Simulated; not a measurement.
# Os (P6_3/mmc): further runs, part 3 of 3

### Step 14. Projected density of states, rPW86-PBE+D3(BJ)+ATM, non-collinear spin, ferromagnetic start

input.yaml

```yaml
crystal:
  lattice:
    - [2.7341, 0.0, 0.0]
    - [-1.36705, 2.3678000565, 0.0]
    - [0.0, 0.0, 4.3197]
  atoms:
    - { symbol: Os, position: [0.6666666667, 0.3333333333, 0.75], spin: 0.999, spin_axis: [0.57735, 0.57735, 0.57735] }
    - { symbol: Os, position: [0.3333333333, 0.6666666667, 0.25], spin: 0.999, spin_axis: [0.57735, 0.57735, 0.57735] }
kpoints:
  mp_grid: { grid: [8, 8, 4] }
  band_path:
    path:
      - [0.0, 0.0, 0.0]
      - [0.5, 0.0, 0.0]
      - [0.3333333333, 0.3333333333, 0.0]
      - [0.0, 0.0, 0.0]
      - [0.0, 0.0, 0.5]
      - [0.5, 0.0, 0.5]
      - [0.3333333333, 0.3333333333, 0.5]
      - [0.0, 0.0, 0.5]
    npoints: 6
scf:
  occupations: { method: fermi_dirac, width: 0.025 }
  algorithm: direct_min
hamiltonian:
  xc: { exchange: rpw86, correlation: pbe }
  dispersion: d3bjatm
  pseudopotentials: { kind: all_electron, lapw: { basis_error: 0.001 } }
magnetization:
  noncollinear: true
output:
  forces: true
  stress: true
  eigenvalues: true
  fatbands: true
  dos: { projected: true, de: 0.1, e_range: [-20, 8] }
  populations: true
```

Potentials or basis: all-electron LAPW, scalar-relativistic.

The run is started by

```console
$ dft run input.yaml --threads 1 --pin off --max-ram 3072MiB --backend cpu --events-out ev --progress --plain --runs-dir out
```

The program printed:

```text
Warning: RAYON_NUM_THREADS=1 ignored (pool sized by the plan → 1); use --threads N
Os: projections on atomic orbitals take those of the free atom 1s2 2s2 2p6 3s2 3p6 3d10 4s2 4p6 4d10 4f14 5s2 5p6 5d6 6s2, of charge +0.00 (hamiltonian.pseudopotentials.projection_atoms)
LAPW: plane waves up to 8.794 Å⁻¹, error target 1.0e-3 eV per atom; small_component_spin mean_spin; Os in spheres of 1.338 Å, 40 of its electrons in bands, Dirac shells [] (how accurate: hamiltonian.pseudopotentials.lapw.basis_error, Limitations)
Engine: dft, aarch64-unknown-linux-gnu
Pseudopotentials: kind: all_electron
Pseudopotential: Os, LAPW, valence charge 40, lapw/all_electron/scalar/gaussian/Os, Koelling and Harmon's equation, gaussian nucleus
Functional definition: unnamed
  exchange = rpw86_x
  correlation = pbe_c
this run first makes a single point of its starting geometry on two collinear spin channels, or without spin where it has no moments, for its own SCFs to start from. `scf.lower_state_search: off` leaves that single point out
Crystal: 2 atoms, lattice volume = 27.965 Å³
Basis set: ecut = 294.64141469494473 eV, 313 PW (Γ), exchange–correlation at level 2
Bands: 50, of which v1, the nominal top of the filled ones, is band 40 counted from 1 (39 counted from 0)
Symmetry: 24 space group operations
Space group: P63/mmc (ITA 194), of the structure as read, at distance tolerance 3.0e-5 Å
Magnetic group: BNS 194.263 (UNI 1493), of the structure as read, at distance tolerance 3.0e-5 Å
k-points: 30 of 256
Non-local potential: Os, projectors of the file, none
Initial density: superposition of atomic densities (chi_scale 0.1, normalization cell)
Starting moments: Σ|m| = 1.998 μB on 2 of 2 sites
Initial wavefunctions: plane waves of lowest kinetic energy (no species holds an atomic orbital)
Functional: x = rpw86, c = pbe(β = 0.06672455060314922)
iter 1 solved again at ethr=7.21e-5 eV; its pass at ethr=1.00e-1 eV (dr2=5.77e-2 eV) is discarded
SCF iter   1: F=—  HF=-939004.427409 eV  |F-HF|=—  |Δ(HF+E_count)|=         —  Δρ=4.11e-2 (↑4.11e-2 ↓3.53e-2)  dr2=5.80e-2  dr2_m=3.44e-1  M=0.093 μB ∫|m|=0.123 μB  β_m=0.30  ethr=7.21e-5  ⟨swp⟩=3.0  Hψ=19197  notcnv=0
[... 41 lines left out ...]
  site 0: m = (+0.0000, +0.0000, +0.0000) μB, |m| = 0.0000 μB  (R = 1.34 Å)
  site 1: m = (+0.0000, +0.0000, +0.0000) μB, |m| = 0.0000 μB  (R = 1.34 Å)
Free energy (F): -939004.364197 eV
Harris-Foulkes:  -939004.364197 eV  (|F-HF|=4.66e-10)
Internal energy: -939004.362169 eV  (E = F + TS)
E sigma→0 (E₀):  -939004.363183 eV
Entropy (-TS):   -0.002028 eV (-1.014 meV/atom)
Fermi energy:    33.001266 eV
--- Per-component energies (eV) ---
  E_band       = -4987.682687
  E_kinetic    = 1058887.024831
  E_xc         = -18671.200837
  E_electrostatic = -1979218.852459  (all electrons and nuclei)
  E_disp       = -1.333703  (pairwise vdW)
  E_smearing   = -0.002028  (= −TS)
  E_closure    = 0.000000  (closes the sum)
  E_atoms      = -938983.288665  (free atoms, spherical and without spin; not in F)
  Σ components = -939004.364197   (vs F -939004.364197, Δ=0.00e0)
  Basis errors (estimates in eV, not in F): energy 2.8e-4 per atom: plane waves 2.3e-4 (1.2e-4 summed), levels above the bands 4.2e-231, relativity 6.0e-8, radial functions 4.5e-5, core shells 1.2e-6; eigenvalues (radial functions only) 2.7e-6; not estimated: angular momenta, meshes, grids; target (lapw.basis_error) 1.0e-3; muffin-tin radii Os 1.338 Å
--- Forces (eV/Å), atoms counted from 1 ---
  atom   1  Os     0.00000000     0.00000000     0.00000000
  atom   2  Os     0.00000000    -0.00000000     0.00000000
  max |Σ_I F_I| component: 0.00e0 eV/Å
--- Stress (GPa, compression-positive) ---
       18.778807       0.000000       0.000000
        0.000000      18.778807      -0.000000
        0.000000      -0.000000      18.780305
  P = ⅓ Tr σ = 18.7793 GPa (187.793 kbar)
--- Band table (eV; the first three rows and the last of 30) ---
  k-point 0: bands = ["-234.7037", "-234.7037", "-234.7037", "-234.7037", "-234.6931", "-234.6931", "-234.6931", "-234.6931", "-234.6931", "-234.6931", "-234.6931", "-234.6931", "-234.6793", "-234.6793", "-234.6793", "-234.6793", "-234.6793", "-234.6793", "-234.6793", "-234.6793", "-53.4482", "-53.4482", "-53.3309", "-53.3309", "-13.9720", "-13.9720", "-13.9641", "-13.9641", "-13.9641", "-13.9641", "-13.9597", "-13.9597", "-13.9500", "-13.9500", "-13.9500", "-13.9500", "-13.9495", "-13.9495", "-13.9495", "-13.9495", "-13.9481", "-13.9481", "-13.9481", "-13.9481", "-13.9444", "-13.9444", "-13.9434", "-13.9434", "-13.9269", "-13.9269", "-13.9258", "-13.9258", "-13.5418", "-13.5418", "-12.5747", "-12.5747", "-12.5747", "-12.5747", "-12.3983", "-12.3983", "-12.3983", "-12.3983", "-12.3678", "-12.3678", "22.1454", "22.1454", "25.2791", "25.2791", "30.0267", "30.0267", "30.0267", "30.0267", "30.2768", "30.2768", "30.8744", "30.8744", "30.8744", "30.8744", "31.5054", "31.5054", "31.5054", "31.5054", "33.0971", "33.0971", "34.7548", "34.7548", "34.7548", "34.7548", "42.1255", "42.1255", "46.3368", "46.3368", "48.7625", "48.7625", "50.0354", "50.0354"]
  k-point 1: bands = ["-234.7037", "-234.7037", "-234.7037", "-234.7037", "-234.6931", "-234.6931", "-234.6931", "-234.6931", "-234.6931", "-234.6931", "-234.6931", "-234.6931", "-234.6793", "-234.6793", "-234.6793", "-234.6793", "-234.6793", "-234.6793", "-234.6793", "-234.6793", "-53.4311", "-53.4311", "-53.3482", "-53.3482", "-13.9705", "-13.9705", "-13.9642", "-13.9642", "-13.9642", "-13.9642", "-13.9618", "-13.9618", "-13.9560", "-13.9560", "-13.9560", "-13.9560", "-13.9471", "-13.9471", "-13.9471", "-13.9471", "-13.9444", "-13.9444", "-13.9444", "-13.9444", "-13.9442", "-13.9442", "-13.9436", "-13.9436", "-13.9267", "-13.9267", "-13.9259", "-13.9259", "-13.3782", "-13.3782", "-12.5491", "-12.5491", "-12.5491", "-12.5491", "-12.5489", "-12.5489", "-12.4244", "-12.4244", "-12.4244", "-12.4244", "22.9003", "22.9003", "25.3285", "25.3285", "29.7456", "29.7456", "29.7456", "29.7456", "29.8716", "29.8716", "30.4384", "30.4384", "30.4384", "30.4384", "31.1727", "31.1727", "32.4607", "32.4607", "32.4607", "32.4607", "34.7580", "34.7580", "34.7580", "34.7580", "45.0784", "45.0784", "45.5388", "45.5388", "48.1546", "48.1546", "51.2497", "51.2497"]
  k-point 2: bands = ["-234.7037", "-234.7037", "-234.7037", "-234.7037", "-234.6931", "-234.6931", "-234.6931", "-234.6931", "-234.6931", "-234.6931", "-234.6931", "-234.6931", "-234.6793", "-234.6793", "-234.6793", "-234.6793", "-234.6793", "-234.6793", "-234.6793", "-234.6793", "-53.3897", "-53.3897", "-53.3897", "-53.3897", "-13.9664", "-13.9664", "-13.9664", "-13.9664", "-13.9618", "-13.9618", "-13.9618", "-13.9618", "-13.9618", "-13.9618", "-13.9618", "-13.9618", "-13.9440", "-13.9440", "-13.9440", "-13.9440", "-13.9440", "-13.9440", "-13.9440", "-13.9440", "-13.9438", "-13.9438", "-13.9438", "-13.9438", "-13.9263", "-13.9263", "-13.9263", "-13.9263", "-12.9723", "-12.9723", "-12.9723", "-12.9723", "-12.4870", "-12.4870", "-12.4870", "-12.4870", "-12.4870", "-12.4870", "-12.4870", "-12.4870", "24.5847", "24.5847", "24.5847", "24.5847", "29.4933", "29.4933", "29.4933", "29.4933", "29.8319", "29.8319", "29.8319", "29.8319", "29.8319", "29.8319", "29.8319", "29.8319", "33.9773", "33.9773", "33.9773", "33.9773", "33.9773", "33.9773", "33.9773", "33.9773", "46.0346", "46.0346", "46.0346", "46.0346", "50.4059", "50.4059", "50.4059", "50.4059"]
  k-point 29: bands = ["-234.7037", "-234.7037", "-234.7037", "-234.7037", "-234.6931", "-234.6931", "-234.6931", "-234.6931", "-234.6931", "-234.6931", "-234.6931", "-234.6931", "-234.6793", "-234.6793", "-234.6793", "-234.6793", "-234.6793", "-234.6793", "-234.6793", "-234.6793", "-53.3252", "-53.3252", "-53.3252", "-53.3252", "-13.9639", "-13.9639", "-13.9639", "-13.9639", "-13.9623", "-13.9623", "-13.9623", "-13.9623", "-13.9609", "-13.9609", "-13.9609", "-13.9609", "-13.9474", "-13.9474", "-13.9474", "-13.9474", "-13.9451", "-13.9451", "-13.9451", "-13.9451", "-13.9420", "-13.9420", "-13.9420", "-13.9420", "-13.9325", "-13.9325", "-13.9325", "-13.9325", "-13.3121", "-13.3121", "-13.3121", "-13.3121", "-12.9598", "-12.9598", "-12.9598", "-12.9598", "-12.5697", "-12.5697", "-12.5697", "-12.5697", "26.8622", "26.8622", "26.8622", "26.8622", "28.3148", "28.3148", "28.3148", "28.3148", "29.6502", "29.6502", "29.6502", "29.6502", "31.8667", "31.8667", "31.8667", "31.8667", "34.8670", "34.8670", "34.8670", "34.8670", "40.3484", "40.3484", "40.3484", "40.3484", "42.5608", "42.5608", "42.5608", "42.5608", "45.5009", "45.5009", "45.5009", "45.5009"]
--- Löwdin populations: 2 sites ---
  site symbol       q [e]
     0     Os     75.8247
     1     Os     75.8247
  spilling = 0.002306 (of n_electrons = 152.000000)
```

Wall time 5.3 min (1 thread of Arm Neoverse V1, shared host); peak memory 0.93 GiB.

Results:

| Property | Result |
| --- | --- |
| Free energy | -939004.3642 eV |
| Pressure | 18.8 GPa |
| Band gap along the path | none (metal or under the smearing width) |
| Net moment | 0.00 μB per cell |
| Absolute moment | 0.00 μB per cell |

Levels at the corners of the path, in eV from the Fermi level:
| point | band 78 | band 79 | band 80 | band 81 | band 82 | band 83 |
| --- | --- | --- | --- | --- | --- | --- |
| Γ | -2.13 | -1.50 | -1.50 | -1.50 | -1.50 | 0.10 |
| M | -1.80 | 2.14 | 2.14 | 2.71 | 2.71 | 2.81 |
| K | -1.25 | 1.57 | 1.57 | 1.57 | 1.57 | 2.14 |
| Γ | -2.13 | -1.50 | -1.50 | -1.50 | -1.50 | 0.10 |
| A | -3.17 | -3.17 | -3.17 | 0.98 | 0.98 | 0.98 |
| L | -0.09 | -0.09 | -0.09 | 2.48 | 2.48 | 2.48 |
| H | -1.29 | -1.29 | -1.29 | 1.71 | 1.71 | 1.71 |
| A | -3.17 | -3.17 | -3.17 | 0.98 | 0.98 | 0.98 |

States per cell in windows of 1 eV (zero at the Fermi level; states under -8 eV left out):
```csv
from (eV),total
-8.0,1.08
-7.0,2.22
-6.0,1.50
-5.0,2.31
-4.0,2.14
-3.0,2.70
-2.0,2.10
-1.0,1.31
0.0,1.34
1.0,2.00
2.0,2.13
3.0,0.69
4.0,0.59
5.0,0.54
6.0,0.63
7.0,0.28
```

Moments on the atoms (μB; x, y, z):
```
Os  0.00 0.00 0.00
Os  0.00 0.00 0.00
```

Caveat: the k mesh is coarse (spacing up to 0.36 Å⁻¹), so the values aren't converged; so large a pressure means that the cell lies far from this level's equilibrium, or that cutoff or potentials fall short; spin-orbit coupling is left out, which moves the levels of the heavy elements; pairwise dispersion overbinds metals, which lowers pressure and volume; the starting moments weren't kept.

### Step 15. Summary

```csv
task,level,potentials or basis,spin,U,fixed moment (μB),k mesh,cutoff (eV),smearing,start of the occupations,double counting,hubbard projectors,scf algorithm,basis error allowed,other keys,mesh quality,gap on the mesh (eV),pressure (GPa),moment (μB)
density of states,RPBE,"all-electron LAPW, inner shells corrected to Dirac's equation","collinear, ferromagnetic start",-,-,-,295,fermi-dirac 0.05 eV,-,-,-,-,0.001 eV/atom,-,not flagged,none,13.1,0.00
projected density of states,PBE-LDA,"all-electron LAPW, scalar-relativistic","collinear, antiferromagnetic start",-,1.0,11 × 11 × 6,273,gaussian 0.05 eV,-,-,-,-,0.002 eV/atom,-,not flagged,-,33.2,-
electric field gradients,RPBE+U,all-electron PAW datasets made for the crystal,off,Os d U = 5.3 eV,-,11 × 11 × 6,360,fermi-dirac 0.15 eV,auto,fll,augmentation-sphere,-,-,-,not flagged,none,-4.3,-
band structure,PBE exchange only,"all-electron LAPW, scalar-relativistic","non-collinear, random start",-,-,8 × 8 × 4,272,gaussian 0.1 eV,-,-,-,-,0.002 eV/atom,-,coarse,-,45.0,0.00
equation of state,RPBE+D4,"all-electron LAPW, scalar-relativistic",off,-,-,11 × 11 × 6,-,fermi-dirac 0.05 eV,-,-,-,-,0.001 eV/atom,-,not flagged,-,-,-
projected density of states,rPW86-PBE+D3(BJ)+ATM,"all-electron LAPW, scalar-relativistic","non-collinear, ferromagnetic start",-,-,8 × 8 × 4,295,fermi-dirac 0.025 eV,-,-,-,direct_min,0.001 eV/atom,scf.algorithm = direct_min,coarse,-,18.8,0.00
```

Alike in all rows: cell as given.

Caveats: some runs use coarse meshes; the starting moments weren't kept (some runs); so large a pressure means that the cell lies far from this level's equilibrium, or that cutoff or potentials fall short (some runs); spin-orbit coupling is left out, which moves the levels of the heavy elements (some runs); the pressure on the cell as given is tens of GPa (some runs); the total moment is fixed, so each spin has its own Fermi level (some runs); the program warned that the printed levels may be off, so bands, gaps and densities of states are rough (some runs); U without spin polarisation on a metal has little footing (some runs).

Compare energies only between runs with the same functional and basis.
